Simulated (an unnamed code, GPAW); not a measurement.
# ZrS₃ with GLLB-SC from a Python script

These are simulated results from GPAW 26.7.0, not measurements. The cell began as a database structure and was relaxed with r2SCAN+rVV10 in plane waves (unnamed code). All runs are without spin polarisation.

It is monoclinic, P2_1/m (No. 11); a = 5.152 Å, b = 3.638 Å, c = 9.009 Å, β = 97.4° in the conventional setting, 20.93 Å³ an atom. Zr is surrounded by 8 S at 2.61–2.73 Å; S is surrounded by 1 S at 2.07 Å and 2 Zr at 2.62 Å; S is surrounded by 4 Zr at 2.61–2.73 Å; S is surrounded by 1 S at 2.07 Å and 2 Zr at 2.61 Å.

GLLB-SC is a model potential. Its fundamental gap is the Kohn-Sham gap plus a derivative discontinuity, which the script evaluates at the band edges among the listed k points. Its total energy isn't variational and serves nothing here.

The script, run.py:

```python
import json
from ase import Atoms
from gpaw import GPAW, PW, FermiDirac

atoms = Atoms(['Zr', 'Zr', 'S', 'S', 'S', 'S', 'S', 'S'],
              cell=[[5.15186702, 0.0, 0.00593645], [0.0, 3.6378872, 0.0], [-1.17121659, 0.0, 8.93292311]],
              scaled_positions=[[0.284726672, 0.75, 0.65459996], [0.715273328, 0.25, 0.34540004], [0.873666776, 0.75, 0.168399518], [0.126333224, 0.25, 0.831600482], [0.237431829, 0.25, 0.445508937], [0.762568171, 0.75, 0.554491063], [0.527195723, 0.25, 0.828399258], [0.472804277, 0.75, 0.171600742]],
              pbc=True)
calc = GPAW(mode=PW(400), xc='GLLBSC', kpts={'size': (4, 4, 2), 'gamma': True},
            occupations=FermiDirac(0.02), maxiter=100, legacy_gpaw=True, txt='gpaw.txt')
atoms.calc = calc
res = {'energy': atoms.get_potential_energy(force_consistent=True)}
res['electrons'] = calc.get_number_of_electrons()
res['k'] = calc.get_ibz_k_points().tolist()
res['levels'] = [calc.get_eigenvalues(kpt=i).tolist() for i in range(len(res['k']))]
points = [[0.0, 0.0, 0.0], [0.0, 0.5, 0.0], [0.0, 0.5, 0.5], [0.0, 0.0, 0.5], [-0.5, 0.0, 0.5], [-0.5, 0.5, 0.5], [-0.5, 0.5, 0.0], [-0.5, 0.0, 0.0], [0.213542, 0.0, -0.044271]]
bands = calc.fixed_density(kpts=points, symmetry='off', nbands=round(res['electrons']) // 2 + 6, convergence={'bands': -2}, txt='bands.txt')
res['points'] = [bands.get_eigenvalues(kpt=i).tolist() for i in range(len(points))]
homo, lumo = bands.get_homo_lumo()
potential = calc.hamiltonian.xc.response.calculate_discontinuity_potential(homo, lumo)
res['discontinuity'] = bands.hamiltonian.xc.response.calculate_discontinuity(potential)
json.dump(res, open('results.json', 'w'))
print('free energy (eV):', round(res['energy'], 5))
```

Command: `python run.py`.

The log gpaw.txt, trimmed of paths, versions and times, then the last line on the terminal. An iter line gives the energy in eV and the logarithms of the changes of orbitals (plane waves alone) and density (c: converged):

```
___ ___ ___ _ _ _
 |   |   |_  | | | |

 | | | | | . | | | |

 |__ |  _|___|_____|  26.7.0
 |___|_|

Input parameters:
  kpts: {gamma: True,
         size: (4, 4, 2)}
  maxiter: 100
  mode: {ecut: 400.0,
         name: pw}
  occupations: {fixmagmom: False,
                name: fermi-dirac,
                width: 0.02}
  xc: GLLBSC

System changes: positions, numbers, cell, pbc, initial_charges, initial_magmoms

Initialize ...

species:
  Zr:
    name:    Zirconium
    Z:       40.0
    valence: 12
    core:    28
    charge:  0.0  # [|e|]
    compensation charges:
      type: gauss
      rc: 0.40  # [Å]
      lmax: 2
    cutoffs:
      filter: 2.39  # [Å]
      core: 1.59  # [Å]
    projectors
    | kind |    occ | energy [eV] | rcut [Å] |

    |------|--------|-------------|----------|

    |   4s |  2.000 |     -54.225 |    1.323 |

    |   5s |  2.000 |      -5.327 |    1.323 |

    |   4p |  6.000 |     -32.363 |    1.334 |

    |   5p |  0.000 |      -2.090 |    1.334 |

    |   4d |  2.000 |      -4.018 |    1.244 |

    |    d |        |      23.193 |    1.244 |

    Using partial waves for Zr as LCAO basis

  S:
    name:    Sulfur
    Z:       16.0
    valence: 6
    core:    10
    charge:  0.0  # [|e|]
    compensation charges:
      type: gauss
      rc: 0.24  # [Å]
      lmax: 2
    cutoffs:
      filter: 1.77  # [Å]
      core: 1.66  # [Å]
    projectors
    | kind |    occ | energy [eV] | rcut [Å] |

    |------|--------|-------------|----------|

    |   3s |  2.000 |     -20.260 |    0.974 |

    |   3p |  4.000 |     -10.120 |    0.979 |

    |    s |        |       6.952 |    0.974 |

    |    p |        |      17.091 |    0.979 |

    |    d |        |       0.000 |    0.900 |

    Using partial waves for S as LCAO basis

Reference energy: -260712.995412  # eV

Spin-paired calculation

Convergence criteria:
 Maximum [total energy] change in last 3 cyles: 0.0005 eV / valence electron
 Maximum integral of absolute [dens]ity change: 0.0001 electrons / valence electron
 Maximum integral of absolute [eigenst]ate change: 4e-08 eV^2 / valence electron
 Maximum number of scf [iter]ations: 100
 (Square brackets indicate name in SCF output, whereas a 'c' in
 the SCF output indicates the quantity has converged.)

Symmetries present (total): 2

  ( 1  0  0)  (-1  0  0)
  ( 0  1  0)  ( 0 -1  0)
  ( 0  0  1)  ( 0  0 -1)

32 k-points: 4 x 4 x 2 Monkhorst-Pack grid + [1/8,1/8,1/4]
20 k-points in the irreducible part of the Brillouin zone
       k-points in crystal coordinates                weights
   0:     0.00000000    0.00000000    0.00000000          1/32
   1:     0.00000000    0.00000000    0.50000000          1/32
   2:     0.00000000    0.25000000    0.00000000          2/32
   3:     0.00000000    0.25000000    0.50000000          2/32
   4:     0.00000000    0.50000000    0.00000000          1/32
   5:     0.00000000    0.50000000    0.50000000          1/32
   6:     0.25000000   -0.25000000    0.00000000          2/32
   7:     0.25000000   -0.25000000    0.50000000          2/32
   8:     0.25000000    0.00000000    0.00000000          2/32
   9:     0.25000000    0.00000000    0.50000000          2/32
          ...
  19:     0.50000000    0.50000000    0.50000000          1/32

Wave functions: Plane wave expansion
  Cutoff energy: 400.000 eV
  Number of coefficients (min, max): 3006, 3060
  Pulay-stress correction: 0.000000 eV/Ang^3 (de/decut=0.000000)
  Using FFTW library
  ScaLapack parameters: grid=1x1, blocksize=None
  Wavefunction extrapolation:
    Improved wavefunction reuse through dual PAW basis

Occupation numbers: Fermi-Dirac:
  width: 0.0200  # eV

Eigensolver
   Davidson(niter=2)

Densities:
  Coarse grid: 24*18*42 grid
  Fine grid: 48*36*84 grid
  Total Charge: 0.000000

Density mixing:
  Method: separate
  Backend: msr1
  Linear mixing parameter: 0.05
  old densities: 10
  Width of damping distribution: 1.1
  Damping of long wavelength oscillations: 20

Hamiltonian:
  XC and Coulomb potentials evaluated on a 48*36*84 grid
  Using the GLLBSC Exchange-Correlation functional
  External potential:
    NoExternalPotential

XC parameters: GLLBSC functional being used consists of
  -----------------------------------------------------------------------
  | Weight | Module     | Description                                   |

  -----------------------------------------------------------------------
  |  1.000 | SCREENING  | GGA_X_PBE_SOL with 2 nearest neighbor stencil |

  |  1.000 | RESPONSE   | eps=0.0500 eV                                 |

  |  1.000 | XC         | GGA_C_PBE_SOL with 2 nearest neighbor stencil |

  -----------------------------------------------------------------------

Total number of cores used: 1

Number of atoms: 8
Number of atomic orbitals: 50
Number of bands in calculation: 40
Number of valence electrons: 60
Bands to converge: occupied

... initialized

Initializing position-dependent things.

Density initialized from atomic densities
Creating initial wave functions:
  40 bands from LCAO basis set
Positions:
   0 Zr     0.700196    2.728415    5.849181    ( 0.0000,  0.0000,  0.0000)
   1 Zr     3.280455    0.909472    3.089678    ( 0.0000,  0.0000,  0.0000)
   2 S      4.303783    2.728415    1.509486    ( 0.0000,  0.0000,  0.0000)
   3 S     -0.323132    0.909472    7.429373    ( 0.0000,  0.0000,  0.0000)
   4 S      0.701430    0.909472    3.981107    ( 0.0000,  0.0000,  0.0000)
   5 S      3.279221    2.728415    4.957753    ( 0.0000,  0.0000,  0.0000)
   6 S      1.745807    0.909472    7.403157    ( 0.0000,  0.0000,  0.0000)
   7 S      2.234843    2.728415    1.535703    ( 0.0000,  0.0000,  0.0000)

Unit cell:
           periodic     x           y           z      points  spacing
  1. axis:    yes    5.151867    0.000000    0.005936    24     0.2129
  2. axis:    yes    0.000000    3.637887    0.000000    18     0.2021
  3. axis:    yes   -1.171217    0.000000    8.932923    42     0.2127

  Lengths:   5.151870   3.637887   9.009376
  Angles:   90.000000  97.403556  90.000000

Effective grid spacing dv^(1/3) = 0.2098

iter:   1   -57.556057
iter:   2   -57.558171   -0.64  -1.03
iter:   3   -76.061082   +0.11  -1.01
iter:   4   -54.754317   -0.05  -0.93
iter:   5   -54.724779   -0.71  -1.25
iter:   6   -53.217287   -1.06  -1.36
iter:   7   -52.457088   -1.61  -1.46
iter:   8   -52.274888   -1.83  -1.57
iter:   9   -52.426015   -2.42  -1.86
iter:  10   -52.340379   -3.08  -2.27
iter:  11   -52.326171   -3.61  -2.73
iter:  12   -52.309653   -3.81  -2.65
iter:  13   -52.304298c  -4.40  -3.19
iter:  14   -52.306691c  -4.94  -3.58
iter:  15   -52.304571c  -5.59  -4.17c
iter:  16   -52.306312c  -6.16  -4.21c
iter:  17   -52.305886c  -6.78  -4.60c
iter:  18   -52.305898c  -7.20  -4.91c
iter:  19   -52.305939c  -7.99c -5.16c

Converged after 19 iterations.

Energy contributions relative to reference atoms: (reference = -260712.995412)

Kinetic:       +113.632885
Potential:     -113.282764
External:        +0.000000
XC:             -53.542861
Entropy (-ST):   -0.000000
Local:           +0.886802
SIC:             +0.000000
--------------------------
Free energy:    -52.305939
Extrapolated:   -52.305939

GLLBSC response reference energy: 4.37523 eV (from HOMO)

Showing only first 2 kpts
 Kpt  Band  Eigenvalues  Occupancy
  0    28      4.20858    2.00000
  0    29      4.35328    2.00000
  0    30      6.00120    0.00000
  0    31      6.51277    0.00000

  1    28      4.14948    2.00000
  1    29      4.30877    2.00000
  1    30      5.94898    0.00000
  1    31      6.58089    0.00000

Fermi level: 5.55219

Gap: 1.574 eV
Transition (v -> c):
  (s=0, k=8, n=29, [0.25, 0.00, 0.00]) -> (s=0, k=1, n=30, [0.00, 0.00, 0.50])
Direct/indirect transitions are different
Direct gap: 1.640 eV
Transition at: (s=0, k=1, n=29, [0.00, 0.00, 0.50])

free energy (eV): -52.30594
```

The gap in the log is over the mesh alone; results.json adds the listed points. GLLB-SC gives a gap of 2.20 eV (1.569 eV Kohn-Sham over the listed points plus 0.634 eV discontinuity). On the same cell, plane-wave PBE (unnamed code, 6×8×4 k points and the special points) gives a gap of 1.11 eV and r2SCAN a gap of 1.46 eV; on shared hosts these took about 31 and 68 core-seconds on the 8-atom cell. Semilocal gaps usually lie below measured ones.

The runs are scalar-relativistic, without spin-orbit coupling.
